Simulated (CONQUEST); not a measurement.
## GaSb under changes of volume

One of the cells (28.625 Å³/atom); the others are scaled copies at fixed shape and fractional positions:

```
Sb Ga
1.0
     4.32608    0.00000    0.00000
     0.00000    4.32608    0.00000
     0.00000    0.00000    6.11800
Sb Ga
2 2
Cartesian
  0.0000 2.1630 1.5295
  2.1630 0.0000 4.5885
  0.0000 0.0000 0.0000
  2.1630 2.1630 3.0590
```

```yaml
Program: CONQUEST 1.3
Functional: PBE
Potentials_or_basis: PseudoDojo NC PBE, SZ, grid of 48 × 48 × 60 points
k_mesh: 6 × 6 × 5
Occupations: fermi-dirac, width 0.05 eV
Spin: no spin polarisation
```

```tsv
volume (Å³/atom)	energy over the lowest point (meV/atom)	pressure (GPa)	gap on the mesh (eV)
26.907	125.76	10.2	0.84
27.480	92.32	8.5	0.64
28.052	?	?	?
28.625	42.68	5.6	0.27
29.197	24.58	4.5	0.10
29.770	10.39	3.4	none
30.342	0.00	2.4	none
```

Question: What does the run at 28.052 Å³/atom give?

Answer: Energy over the lowest point 64.90 meV/atom; pressure 6.9 GPa; gap on the mesh 0.45 eV.

Worked out: A Birch-Murnaghan fit of order 3 (a polynomial in V^(-2/3)) to the other rows has no minimum within the range. It gives 64.97 meV/atom at 28.052 Å³/atom, against the run's 64.90, and -dE/dV = 7.0 GPa, against 6.9.

Energies are extrapolated to zero smearing.

Caveats: the atomic basis is small; the basis of atomic orbitals isn't converged, which shifts pressures, moduli and gaps; the run breaks the cell's symmetry a little (some runs); spin-orbit coupling is left out, which moves the levels of the heavy elements (some runs); an odd mesh through Γ misses points on the zone boundary, where band edges often lie (some runs).

A gap of «none» marks a metal or a gap under the smearing width.

Time and hardware: 7 timed runs behind this (PBE equation of state) took 20 to 25 s of wall time each (median 22 s), on one thread of Intel Xeon Platinum 8488C (Sapphire Rapids). Launch command: `Conquest`. The hosts were shared, so the times are rough.
